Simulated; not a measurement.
# TePt: equation of state with r2SCAN

Crystal: TePt.

```
CELL_PARAMETERS angstrom
1.98157 1.14406 6.66103
-1.98157 1.14406 6.66103
0.00000 -2.28812 6.66103
ATOMIC_POSITIONS crystal
Pt 0.12967 0.12967 0.12967
Pt 0.87033 0.87033 0.87033
Te 0.40200 0.40200 0.40200
Te 0.59800 0.59800 0.59800
```

```
Program             : unnamed code
Task                : equation of state
Functional          : r2SCAN
Potentials or basis : all-electron LAPW, scalar-relativistic
Basis error allowed : 0.002 eV/atom
k mesh              : 8 × 8 × 8
Occupations         : fermi-dirac, width 0.05 eV
Spin                : no spin polarisation
```

* Equilibrium volume: 23.11 Å³/atom
* Bulk modulus at fixed shape and positions: 125 GPa
* Pressure derivative of the bulk modulus: 5.1

Energy against volume, from the lowest point:
| volume (Å³/atom) | energy (meV/atom) |
| --- | --- |
| 21.292 | 65.78 |
| 21.745 | 35.52 |
| 22.198 | 15.19 |
| 22.651 | 3.69 |
| 23.104 | 0.00 |
| 23.557 | 3.27 |
| 24.010 | 12.66 |

All runs of the series together: 8.1 min on 2 threads of Arm Neoverse V1, on a shared host.

Caveat: the cell was scaled at fixed shape and fractional positions, which overstates the stiffness of a crystal with free parameters, most of all of layers and chains. The run has no spin-orbit coupling, so splittings on Pt, Te are missing.
